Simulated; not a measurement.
# LaRhSi₃

Level of theory: DFT, r²SCAN, scalar-relativistic, no spin polarisation; plane waves to 500 eV with PAW datasets, Γ-centred 10×10×10 mesh, 0.05 eV Gaussian smearing; PAW files: the program's generated set soft_2.

```xyz
5
Lattice="-2.1367 2.1367 4.9286 2.1367 -2.1367 4.9286 2.1367 2.1367 -4.9286" Properties=species:S:1:pos:R:3 pbc="T T T"
La    0.0000    0.0000    9.8567
Rh    0.0000    0.0000    6.4514
Si    0.0000    0.0000    4.0549
Si    2.1367    0.0000    2.5836
Si    0.0000    2.1367    2.5836
```

The chain of runs began from a structure of the Materials Project database, expanded in volume; all values here are this work's own. Such entries can be computed or ordered models and not known phases.

The run above is the reference. The same cell was run again with other input settings; several of them aren't fit for production, so the rows show the settings' effect and aren't properties of the material.

| keys changed | outcome | ΔE (meV/atom) | P (GPa) | gap on the mesh (eV) | cell moment (μB) | largest force component (eV/Å) | SCF iterations | rough core-seconds | new warnings |
| --- | --- | --- | --- | --- | --- | --- | --- | --- | --- |
| none (reference) | converged | 0.0 | 0.0 | metal | – | 0.004 | – | – | – |
| kpoints.mp_grid.grid: [10, 10, 10] → [3, 3, 3]; crystal.symmetry: {"detect": false} | converged | -63.0 | -0.3 | metal | – | 0.457 | 9 | 19 | – |
| basis.ecutwfc: 500 → "350 eV" | converged | 8.7 | 0.0 | metal | – | 0.004 | 8 | 40 | cutoff below recommended |
| scf.occupations.width: 0.05 → 0.15; scf.convergence.dr2_threshold: 1e-06 | converged | 0.0 | 0.0 | metal | – | 0.019 | 7 | 80 | force scf threshold loose; stress scf threshold loose |
| scf.mixing.preconditioner: "resta"; hamiltonian.dispersion: "d3bj" | converged | – | -2.0 | metal | – | 0.007 | 9 | 60 | dispersion damping borrowed |
| hamiltonian.dispersion: "d3bj"; basis.ecutwfc: 500 → "40.4 Ry" | converged | – | -2.0 | metal | – | 0.008 | 8 | 80 | dispersion damping borrowed |
| hamiltonian.xc: "r2scan" → "lda" | converged | – | -5.2 | metal | – | 0.203 | 7 | 27 | – |
| scf.mixing.preconditioner: "local_kerker" | converged | 0.0 | 0.0 | metal | – | 0.004 | 8 | 50 | – |

ΔE is the energy with the smearing extrapolated to zero. It is left out where the change alters the Hamiltonian or the spin treatment. The varied runs start from atomic densities (corrected by the program's trained start where that serves), with the default search for lower states unless a row changes it.

(1) What happens with these changes: hamiltonian.hubbard: {"sites": [{"species": "La", "l": "f", "u_eff": 2.0}], "double_counting": "fll"}?

Answer:

(1) outcome converged, P (GPa) 0.4, gap on the mesh (eV) metal, largest force component (eV/Å) 0.030, SCF iterations 10, rough core-seconds 90, new warnings filled band counts differ across k points.

Changing scf.mixing.preconditioner only steers the path to self-consistency, so the energy stays within 0.5 meV/atom.

The pair part of a dispersion correction pulls inward (a three-body part mostly pushes out), and in metals and ionic crystals with large ions it often overbinds.

1 further run (cut off, refused for memory, with changed atoms or starts, or in doubt) is left out.

Of the reference: No spin–orbit coupling, a notable omission for heavy elements.

Hardware used for the timed runs behind this: 4 threads of Arm Neoverse V2. The hosts were shared with other jobs. The program was a development build.
